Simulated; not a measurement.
# MoP: strain and displacement

```xyz
2
Lattice="3.2230 0.0000 0.0000 -1.6115 2.7912 0.0000 0.0000 0.0000 3.1910" Properties=species:S:1:pos:R:3 pbc="T T T"
Mo    0.0000    0.0000    0.0000
P     0.0000    1.8608    1.5955
```

Atoms are numbered in the order listed.

Conventional cell: a = 3.223 Å, b = 3.223 Å, c = 3.191 Å, α = 90.00°, β = 90.00°, γ = 120.00°. Mo (atom 1) has 6 P at 2.45 Å as nearest neighbours. Around P (atom 2) lie 6 Mo at 2.45 Å.

The cell comes from COD entry 1539074, which wasn't checked; take it as a given geometry.

Spin polarisation is left out, and whether a magnetic state lies lower isn't shown here.

Level of theory: DFT, PBEsol, all-electron LAPW, scalar-relativistic.

Numerical set-up: a Γ-centred 15×15×13 k mesh, Fermi–Dirac smearing of 0.08 eV, basis error target 0.25 meV/atom, no spin polarisation.

The unchanged cell is at -3.60 GPa.

In a metal, stresses and small energies carry noise from the k mesh.

x, y and z are the Cartesian axes of the cell as listed; fractional coordinates follow a strain, and an engineering shear is twice the off-diagonal strain component.

With equal xy, yz and zx engineering shear strains of +1 %: energy change +2 meV/atom; stress change (xx, yy, zz, yz, xz, xy) 0.07, 0.08, 0.08, -1.71, -1.71, -1.30 GPa, compression positive; change of the force on Mo1 (-0.067, 0.001, 0.005) eV/Å.

Time and hardware: of two timed runs behind this (inputs of 2 atoms), the shorter took 80 s of wall time and the longer 4 min, on one thread of Arm Neoverse V2 or Intel Xeon 6975P-C (Granite Rapids). Launch command: `dft run input.yaml --threads 1 --pin off --max-ram 3072MiB --backend cpu --events-out ev --progress --plain --runs-dir out`. The hosts were shared, and the program was a development build.
